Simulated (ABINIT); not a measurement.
The system is YN.

```xyz
2
Lattice="0.0000 2.4385 2.4385 2.4385 0.0000 2.4385 2.4385 2.4385 0.0000" Properties=species:S:1:pos:R:3 pbc="T T T"
Y     0.0000    0.0000    0.0000
N     2.4385    2.4385    2.4385
```

Base run:

```yaml
Program: ABINIT 10.8.3 (patched build)
Functional: PBE
Potentials_or_basis: JTH PAW PBE v2.0
Cutoff: 707 eV
k_mesh: 9 × 9 × 9
Occupations: fermi-dirac, width 0.05 eV
Spin: no spin polarisation
```

Its results: band gap on the k mesh 0.24 eV, indirect (least direct gap 0.64 eV).

Question: The run is repeated on the same cell with these changes: functional from PBE to r2SCAN; cutoff from 707 eV to 844 eV; fine-grid cutoff from 1306.15 eV to 1442.2 eV. What comes out?

Answer: Band gap on the k mesh 0.60 eV, indirect (least direct gap 1.01 eV).

A k mesh can miss the band edges.

Not every run made on this cell is shown here.

Wall-clock times with 2 atoms in the input: PBE band structure, 63 s; r2SCAN band structure, 5.4 min. They ran on one thread of Intel Xeon Platinum 8259CL (Skylake/Cascade Lake). Each time covers all that its run computed. The hosts were shared with other jobs, which can slow a run.
